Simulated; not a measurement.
**Calculated ³⁷Cl NMR of the central transition for Ba7Cl2F12**

Cell: a Materials Project structure (computed, not necessarily an observed phase), atoms as given.

```cif
data_Ba7Cl2F12
_symmetry_space_group_name_H-M 'P-6'
_symmetry_Int_Tables_number 174
_cell_length_a 10.6844
_cell_length_b 10.6844
_cell_length_c 4.1829
_cell_angle_alpha 90.000
_cell_angle_beta 90.000
_cell_angle_gamma 120.000
loop_
_atom_site_label
_atom_site_type_symbol
_atom_site_symmetry_multiplicity
_atom_site_Wyckoff_symbol
_atom_site_fract_x
_atom_site_fract_y
_atom_site_fract_z
Ba1 Ba 3 k 0.6214 0.5531 0.5000
Ba4 Ba 3 j 0.7430 0.9663 0.0000
Ba7 Ba 1 c 0.3333 0.6667 0.0000
Cl8 Cl 1 b 0.0000 0.0000 0.5000
Cl9 Cl 1 e 0.6667 0.3333 0.0000
F10 F 3 k 0.3829 0.2796 0.5000
F13 F 3 k 0.5488 0.7647 0.5000
F16 F 3 j 0.7640 0.7290 0.0000
F19 F 3 j 0.4545 0.5108 0.0000
```

One atom of each set is listed.

The numbers come from a DFT calculation (PBE, plane waves and PAW (field gradients read without the response of the frozen cores, which leaves them typically 4 to 6 % off), scalar-relativistic, 420 eV cutoff, Γ-centred 3×3×5 k-points, Fermi–Dirac smearing 0.02 eV).

³⁷Cl has I = 3/2 and Q = -63.93 mb (Pyykkö 2018); at 9.4 T its Larmor frequency is ν₀ = 32.7 MHz. Only the quadrupole interaction is simulated: positions count from each site's isotropic chemical shift, and J coupling is left out, as are shift anisotropy and dipolar coupling, which fast spinning averages.

Task: Give C_Q, η, the quadrupolar product P_Q = |C_Q|(1 + η²/3)^½, the second-order isotropic shift and the breadth of the pattern (fast magic-angle spinning) for each Cl site.

Result: 

```json
{"site": "Cl8", "first shell": "6 Ba at 3.33 Å", "C_Q (MHz)": "-1.41", "η": "0.00", "P_Q (MHz)": "1.41", "δ_QIS (ppm)": "-46.4", "breadth (kHz)": "3.25"}
{"site": "Cl9", "first shell": "6 Ba at 3.35 Å", "C_Q (MHz)": "-1.92", "η": "0.00", "P_Q (MHz)": "1.92", "δ_QIS (ppm)": "-86.6", "breadth (kHz)": "6.07"}
```

δ_QIS = −(ν_Q²/30ν₀²)[I(I+1) − 3/4](1 + η²/3) × 10⁶ ppm with ν_Q = 3|C_Q|/[2I(2I−1)]; it falls as 1/B₀² in ppm, and the breadth as 1/B₀ in kHz.

An axis of threefold or higher order runs through Cl8 and Cl9, so V_zz lies along it and η is zero.

Without spin–orbit coupling (the program notes it for Ba) the gradients can shift by some per cent, and by up to a factor of two, as the program warns.

Hardware: 1 thread of Arm Neoverse V2 (aarch64; 8 cores open to the job, memory cap 2.5 GiB, no GPU), a shared host with a load of 0.5 a core. Wall time 64 s, CPU time 64 s, peak memory 0.76 GiB.
